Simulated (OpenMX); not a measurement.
MnAu:

```
Au Mn
1.0
     3.18872    0.00000    0.00000
     0.00000    3.18872    0.00000
     0.00000    0.00000    3.30986
Au Mn
1 1
Direct
  0.00000 0.00000 0.00000
  0.50000 0.50000 0.50000
```

The cell comes from a database or a generator and needn't be the stable form of this composition.

Alike in all runs: program OpenMX 3.8.5; functional PBE; potentials or basis OpenMX 2013 PBE set, Au7.0-s3p2d2f1, Mn6.0-s3p2d2, grid cutoff 400 Ry; k mesh 7 × 7 × 7; occupations fermi-dirac, width 0.05 eV.

Starts and where they ended:

```csv
start,free energy over the lowest (meV/atom),net moment (μB),site or absolute moments (μB),gap
"collinear spin, ferromagnetic start of up to 5.5 μB",0.0,4.30,Au -0.04; Mn +4.34,none (metal or under the smearing width)
"collinear spin, ferromagnetic start of up to 4 μB",0.0,4.30,Au -0.04; Mn +4.34,none (metal or under the smearing width)
"collinear spin, zero start",866.3,0.00,-,none (metal or under the smearing width)
```

The spin-polarised runs without a constraint all converged, yet they end up to 866 meV/atom apart: a converged run can sit in a state that isn't the lowest. A still lower state may exist.

Caveats: the basis of atomic orbitals isn't converged, which shifts pressures, moduli and gaps.

Time and hardware: 3 timed runs behind this (PBE single point; inputs of 2 atoms) took 3 to 3.5 min of wall time each, on one thread of Arm Neoverse V2. Launch command: `openmx MnAu.dat -nt 1 > MnAu.std`. The hosts were shared with other jobs, which can slow a run.
